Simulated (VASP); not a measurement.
# TiSe (P6_3/mmc) in VASP: further runs, part 3 of 3

VASP 6.6.1. Earlier steps stand in the parts before.

## Step 6: Single point, PBEsol

The input, INCAR:

```
SYSTEM = TiSe
ALGO = Normal
EDIFF = 1E-7
ENCUT = 500
GGA = PS
ISIF = 2
ISMEAR = 0
LASPH = .True.
LCHARG = .True.
LELF = .True.
LREAL = .False.
LVHAR = .True.
LWAVE = .False.
NBANDS = 18
NELM = 80
PREC = Accurate
SIGMA = 0.02
```

The input, KPOINTS:

```
k-points
0
Gamma
  9 9 5
  0 0 0
```

The input, POSCAR:

```
TiSe
1.0
    3.5590000000      0.0000000000      0.0000000000
   -1.7795000000      3.0821844121      0.0000000000
    0.0000000000      0.0000000000      6.2200000000
Se Ti
2 2
Direct
    0.6666666667      0.3333333333      0.7500000000
    0.3333333333      0.6666666667      0.2500000000
    0.0000000000      0.0000000000      0.5000000000
    0.0000000000      0.0000000000      0.0000000000
```

Potentials or basis: VASP PAW PBE potentials, release 64 (Se, Ti).

Launch:

```
> cat potpaw_PBE.64/Se/POTCAR potpaw_PBE.64/Ti/POTCAR > POTCAR
> mpirun -np 1 vasp_std > vasp.out
```

OUTCAR:

```text
SYSTEM = TiSe
   EDIFF = 1E-7
   ENCUT = 500
   GGA = PS
   ISIF = 2
   ISMEAR = 0
   LASPH = .True.
   LREAL = .False.
   NELM = 80
   PREC = Accurate

 ion  position               nearest neighbor table
   1  0.667  0.333  0.750-   3 2.58   4 2.58   3 2.58   4 2.58   3 2.58   4 2.58
   2  0.333  0.667  0.250-   3 2.58   4 2.58   3 2.58   4 2.58   3 2.58   4 2.58
   3  0.000  0.000  0.500-   1 2.58   2 2.58   1 2.58   2 2.58   1 2.58   2 2.58   4 3.11   4 3.11

   4  0.000  0.000  0.000-   1 2.58   2 2.58   1 2.58   2 2.58   1 2.58   2 2.58   3 3.11   3 3.11

  LATTYP: Found a hexagonal cell.
 ALAT       =     3.5590000000
 C/A-ratio  =     1.7476819331

  Lattice vectors:

 A1 = (   3.5590000000,   0.0000000000,   0.0000000000)
 A2 = (  -1.7795000000,   3.0821844121,   0.0000000000)
 A3 = (   0.0000000000,   0.0000000000,   6.2200000000)

Analysis of symmetry for initial positions (statically):
=====================================================================
 Subroutine PRICEL returns:
 Original cell was already a primitive cell.

 Routine SETGRP: Setting up the symmetry group for a
 hexagonal supercell.

 Subroutine GETGRP returns: Found 24 space group operations
 (whereof 12 operations were pure point group operations)
 out of a pool of 24 trial point group operations.

The static configuration has the point symmetry D_3d.
 The point group associated with its full space group is D_6h.

Analysis of symmetry for dynamics (positions and initial velocities):
=====================================================================
 Subroutine PRICEL returns:
 Original cell was already a primitive cell.

 Routine SETGRP: Setting up the symmetry group for a
 hexagonal supercell.

 Subroutine GETGRP returns: Found 24 space group operations
 (whereof 12 operations were pure point group operations)
 out of a pool of 24 trial point group operations.

The dynamic configuration has the point symmetry D_3d.
 The point group associated with its full space group is D_6h.

[... 124 lines left out ...]
  Fermi-wavevector in a.u.,A,eV,Ry     =   1.087491  2.055061 16.090761  1.182638
  Thomas-Fermi vector in A             =   2.223652
   LORBIT       =      0    0 simple, 1 ext, 2 COOP (PROOUT), +10 PAW based schemes
   GGA     = PS    functional components
   LHFCALC =     F    Hartree Fock is set to
   AEXX    =    0.0000 exact exchange contribution
   IVDW    =     0    specifies the selected vdW correction
   LEPSILON=     F    determine dielectric tensor
   LRPA    =     F    only Hartree local field effects (RPA)
 non-spin polarized calculation
 Gauss-broadening in eV      SIGMA  =   0.02
  energy-cutoff  :      500.00
  volume of cell :       68.23
 maximum number of plane-waves:      1754
 NGX is ok and might be reduce to    28
   NGX = 13   NGY = 13   NGZ = 23

 number of electron      20.0000000 magnetization

 Free energy of the ion-electron system (eV)
  ---------------------------------------------------
  ext. energy  EPLUGINS =         0.00000000
  ---------------------------------------------------
  free energy    TOTEN  =       -28.79197362 eV

  energy without entropy =      -28.79137579  energy(sigma->0) =      -28.79167470

 E-fermi :   5.9543     XC(G=0): -11.2293

 val. band max:        5.9274500684   @ k =   0.2222   0.0000   0.2000
 cond. band min:       5.9629151910   @ k =   0.3333   0.3333   0.2000
 fundamental gap:      0.0354651225
 Fermi energy:         5.9542745515

 k-point     1 :       0.0000    0.0000    0.0000
  band No.  band energies     occupation
      1      -9.8648      2.00000
      2      -8.5154      2.00000
      3      -1.6508      2.00000
      4       1.7732      2.00000
      5       1.7732      2.00000
      6       3.7154      2.00000
[... 481 lines left out ...]
      5      -0.1961      2.00000
      6       1.1420      2.00000
[... 10 lines left out ...]
     17       8.9347      0.00000
     18       8.9347      0.00000

 [... further k-points ...]

------------------------ aborting loop because EDIFF is reached ----------------------------------------

  FORCE on cell =-STRESS in cart. coord.  units (eV):
  Direction    XX          YY          ZZ          XY          YZ          ZX
  --------------------------------------------------------------------------------------
  -------------------------------------------------------------------------------------
  Total       -1.6312056     -1.6312056      2.6079035      0.0000000     -0.0000000      0.0000000
  in kB      -38.3038372    -38.3038372     61.2385799      0.0000000     -0.0000000      0.0000000
  external PRESSURE =      -5.1230315 kB  Pullay stress =       0.0000000 kB

 VOLUME and BASIS-vectors are now :
 -----------------------------------------------------------------------------
  energy-cutoff  :      500.00
  volume of cell :       68.23
      direct lattice vectors                 reciprocal lattice vectors
     3.559000000  0.000000000  0.000000000     0.280977803  0.162222610  0.000000000
    -1.779500000  3.082184412  0.000000000     0.000000000  0.324445220  0.000000000
     0.000000000  0.000000000  6.220000000     0.000000000  0.000000000  0.160771704

 POSITION                                       TOTAL-FORCE (eV/Angst)
 -----------------------------------------------------------------------------------
      1.77950      1.02739      4.66500        -0.000000      0.000000      0.000000
     -0.00000      2.05479      1.55500         0.000000      0.000000      0.000000
      0.00000      0.00000      3.11000        -0.000000      0.000000      0.000000
      0.00000      0.00000      0.00000        -0.000000      0.000000      0.000000
 -----------------------------------------------------------------------------------
    total drift:                               -0.000000      0.000000     -0.000000

  FREE ENERGIE OF THE ION-ELECTRON SYSTEM (eV)
  ---------------------------------------------------
  free  energy   TOTEN  =       -28.7919736168 eV

  energy  without entropy=      -28.7913757875  energy(sigma->0) =      -28.79167470
```

stdout:

```text
POSCAR found type information on POSCAR SeTi
 POSCAR found :  2 types and       4 ions
 scaLAPACK will be used
 -----------------------------------------------------------------------------
|                                                                             |
|                                                                             |
|     You enforced a specific xc type in the INCAR file but a different       |
|     I HOPE YOU KNOW WHAT YOU ARE DOING!                                     |
|                                                                             |
 -----------------------------------------------------------------------------

 LDA part: xc-table for (Slater+PW92), standard interpolation
 POSCAR, INCAR and KPOINTS ok, starting setup
 FFT: planning ... GRIDC
 FFT: planning ... GRID_SOFT
 FFT: planning ... GRID
 WAVECAR not read
 entering main loop
```

Wall time 26 s (1 thread of Intel Xeon 6975P-C (Granite Rapids), shared host); peak memory 0.2 GiB.

Results:

```
Free energy            : -28.7920 eV
Pressure               : -0.5 GPa
Band gap on the k mesh : none (metal or under the smearing width)
```

Stress tensor (GPa, compression positive):
```
-3.83  0.00  0.00
 0.00 -3.83  0.00
 0.00  0.00  6.12
```

Caveat: the PAW data sets were made with another functional, which shifts forces and pressure a little.

## Step 7: For comparison

An earlier run on the cell as given: functional PBEsol; potentials or basis VASP PAW PBE potentials, release 64 (Se, Ti_sv); cutoff 520 eV; k mesh 9 × 9 × 5; occupations fermi-dirac, width 0.05 eV; no spin polarisation.

- Pressure: -0.4 GPa
- Band gap on the k mesh: none (metal or under the smearing width)

## Step 8: Summary

| task | level | potentials or basis | cell | k mesh | cutoff (eV) | smearing | ladder | gap on the mesh (eV) | pressure (GPa) |
| --- | --- | --- | --- | --- | --- | --- | --- | --- | --- |
| relaxation of cell and atoms | r2SCAN | VASP PAW PBE potentials, release 64 (Se, Ti_sv) | relaxed | 8 × 8 × 4 | 600 | fermi-dirac 0.05 eV | gaps | none | 0.0 |
| single point | PBEsol | VASP PAW PBE potentials, release 64 (Se, Ti) | as given | 9 × 9 × 5 | 500 | gaussian 0.02 eV | - | none | -0.5 |
| single point | PBEsol | VASP PAW PBE potentials, release 64 (Se, Ti_sv) | as given | 9 × 9 × 5 | 520 | fermi-dirac 0.05 eV | free | none | -0.4 |

Alike in all rows: no spin polarisation.

Caveats: the PAW data sets were made with another functional, which shifts forces and pressure a little.

Total energies depend on the potentials used, so only differences within one code and one set of settings carry meaning.
